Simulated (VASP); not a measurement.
# NiH under changes of volume

One of the cells (6.340 Å³/atom); the others are scaled copies at fixed shape and fractional positions:

```xyz
2
Lattice="0.0000 1.8508 1.8508 1.8508 0.0000 1.8508 1.8508 1.8508 0.0000" Properties=species:S:1:pos:R:3 pbc="T T T"
Ni    0.0000    0.0000    0.0000
H     1.8508    1.8508    1.8508
```

The cell comes from a database or a generator and needn't be the stable form of this composition.

* Program: VASP 6.6.1
* Functional: PBE
* Potentials or basis: VASP PAW PBE potentials, release 64 (Ni, H)
* Cutoff: 520 eV
* k mesh: 12 × 12 × 12
* Occupations: fermi-dirac, width 0.05 eV
* Spin: collinear spin, ferromagnetic start
* Starting moments: [1.0, 0.0] μB

```csv
volume (Å³/atom),energy over the lowest point (meV/atom),pressure (GPa)
5.843,?,?
5.967,25.64,18.2
6.092,13.59,12.7
6.340,1.16,3.4
6.465,0.00,-0.5
6.589,1.76,-4.1
```

Task: What does the run at 5.843 Å³/atom give?

Result: Energy over the lowest point 42.17 meV/atom; pressure 24.3 GPa.

Worked out: A Birch-Murnaghan fit of order 3 (a polynomial in V^(-2/3)) to the other rows has its minimum at 6.45 Å³/atom with B0 = V·E''(V) = 199 GPa and B' = 4.1. It gives 41.99 meV/atom at 5.843 Å³/atom, against the run's 42.17, and -dE/dV = 24.1 GPa, against 24.3.

Energies are extrapolated to zero smearing.

Cost: 6 timed runs behind this (PBE equation of state; inputs of 2 atoms) took 25 to 39 s of wall time each (median 30 s), on one MPI rank of Intel Xeon Platinum 8488C (Sapphire Rapids). Launch command: `mpirun -np 1 vasp_std > vasp.out`. The hosts were shared with other jobs, which can slow a run.
